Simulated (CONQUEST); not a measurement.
The system is TiZn3.

```
Zn Ti
1.0
     3.88083    0.00000    0.00000
     0.00000    3.88083    0.00000
     0.00000    0.00000    3.88083
Zn Ti
3 1
Direct
  0.50000 0.00000 0.50000
  0.00000 0.50000 0.50000
  0.50000 0.50000 0.00000
  0.00000 0.00000 0.00000
```

The cell comes from a database or a generator and needn't be the stable form of this composition.

```yaml
Program: CONQUEST 1.3
Task: single point
Functional: PBE
Potentials_or_basis: PseudoDojo NC PBE, DZP, grid cutoff 150 Ha
k_mesh: 7 × 7 × 7
Occupations: fermi-dirac, width 0.05 eV
Spin: no spin polarisation
```

On this cell: pressure 6.5 GPa; largest force zero by symmetry; band gap on the k mesh none (metal or under the smearing width).

The same run follows on a disturbed copy (atoms moved at random, drawn with an rms of 0.05 Å):

```
Zn Ti
1.0
     3.88083    0.00000    0.00000
     0.00000    3.88083    0.00000
     0.00000    0.00000    3.88083
Zn Ti
3 1
Direct
  0.49171 0.00707 0.48644
  0.99903 0.50608 0.49854
  0.50381 0.49781 0.00607
  0.00831 0.99231 0.99996
```

Problem. What changes?

Solution. The energy (extrapolated to zero smearing) moves by +8.3 meV/atom; pressure 6.3 GPa; largest force 0.571 eV/Å; band gap on the k mesh none (metal or under the smearing width).

Forces in eV/Å, atoms in the order of the input:
```
Zn   0.313 -0.122  0.384
Zn  -0.002 -0.206  0.112
Zn   0.059 -0.036 -0.256
Ti  -0.380  0.356 -0.236
```

Stress tensor (GPa, compression positive):
```
 6.24  0.19  0.29
 0.19  6.18 -0.03
 0.29 -0.03  6.57
```

Caveats: the basis of atomic orbitals isn't converged, which shifts pressures, moduli and gaps.

Run times: of two timed runs behind this (PBE single point), the shorter took 1.9 min of wall time and the longer 2.1 min, on one thread of Intel Xeon Platinum 8581C (Emerald Rapids). Launch command: `OMP_NUM_THREADS=1 Conquest`. The hosts were shared with other jobs, which can slow a run.
